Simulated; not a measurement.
The cell is COD entry 9008622, as deposited and not checked against the literature; nothing was relaxed. The listed cell was then made from it by scaling, straining or moving an atom.

An input for CsH: DFT, PBE, all-electron LAPW, scalar-relativistic.

Command: `dft run input.yaml --threads 1 --pin off --max-ram 2048MiB --backend cpu --events-out ev --progress --plain --runs-dir out` The run took 12 s on 1 thread of Arm Neoverse V1, with other jobs on the host, peak memory 0.25 GiB.

```yaml
crystal:
  lattice:
    - [0.0, 3.188, 3.188]
    - [3.188, 0.0, 3.188]
    - [3.188, 3.188, 0.0]
  atoms:
    - { symbol: Cs, position: [0.0108660602, 0.0108660602, 0.0108660602] }
    - { symbol: H, position: [0.5, 0.5, 0.5] }
kpoints:
  mp_grid: { grid: [8, 8, 8] }
scf:
  occupations: { method: fermi_dirac, width: 0.03 }
hamiltonian:
  xc: pbe
  pseudopotentials: { kind: all_electron, lapw: { basis_error: 0.0005 } }
output:
  forces: true
  stress: true
  eigenvalues: true
```

The results part of the log:

```
SCF 1 converged in 7 iterations: F = -211901.740415 eV  dr2 = 2.04e-8
SCF converged after 7 iterations
Free energy (F): -211901.740415 eV
Harris-Foulkes:  -211901.740415 eV  (|F-HF|=7.34e-8)
Internal energy: -211901.740415 eV  (E = F + TS)
E sigma→0 (E₀):  -211901.740415 eV
Fermi energy:    6.376720 eV
--- Per-component energies (eV) ---
  E_band       = -1996.054082
  E_kinetic    = 225266.610227
  E_xc         = -5250.820674
  E_electrostatic = -431917.529968  (all electrons and nuclei)
  E_smearing   = -0.000000  (= −TS)
  E_closure    = 0.000000  (closes the sum)
  E_atoms      = -211897.201412  (free atoms, spherical and without spin; not in F)
  Σ components = -211901.740415   (vs F -211901.740415, Δ=0.00e0)
  Basis errors (estimates in eV, not in F): energy 1.7e-4 per atom: plane waves 1.6e-4 (8.4e-5 summed), levels above the bands 1.2e-76, relativity 7.1e-9, radial functions 1.3e-5, core shells 7.9e-12; eigenvalues (radial functions only) 6.5e-5; not estimated: angular momenta, meshes, grids; target (lapw.basis_error) 5.0e-4; muffin-tin radii H 1.254 Å, Cs 1.866 Å
--- Forces (eV/Å), atoms counted from 1 ---
  atom   1  Cs    -0.03509062    -0.03509062    -0.03509062
  atom   2  H      0.03508767     0.03508767     0.03508767
  max |Σ_I F_I| component: 2.95e-6 eV/Å
--- Stress (GPa, compression-positive) ---
        0.293206      -0.009310      -0.009310
       -0.009310       0.293206      -0.009310
       -0.009310      -0.009310       0.293206
  P = ⅓ Tr σ = 0.2932 GPa (2.932 kbar)
--- Band table (eV; the first three rows and the last of 65) ---
  k-point 0: bands = ["-209.5044", "-150.0422", "-150.0418", "-150.0418", "-63.5686", "-63.5683", "-63.5683", "-63.5643", "-63.5643", "-16.1997", "-2.6681", "-2.6650", "-2.6650", "3.5236", "10.4458", "10.4509", "10.4509", "11.0834"]
  k-point 1: bands = ["-209.5044", "-150.0422", "-150.0418", "-150.0418", "-63.5686", "-63.5683", "-63.5683", "-63.5643", "-63.5643", "-16.1886", "-2.8042", "-2.6814", "-2.6788", "3.7577", "9.9329", "10.5463", "10.5597", "10.9213"]
  k-point 2: bands = ["-209.5044", "-150.0422", "-150.0418", "-150.0418", "-63.5686", "-63.5683", "-63.5683", "-63.5643", "-63.5643", "-16.1615", "-3.1109", "-2.7142", "-2.7117", "4.3188", "8.8554", "10.4615", "10.4809", "11.1406"]
  k-point 64: bands = ["-209.5044", "-150.0422", "-150.0418", "-150.0418", "-63.5686", "-63.5683", "-63.5683", "-63.5643", "-63.5643", "-16.1226", "-3.4945", "-2.7572", "-2.7572", "5.1971", "7.5607", "10.0066", "10.0066", "12.4620"]
```
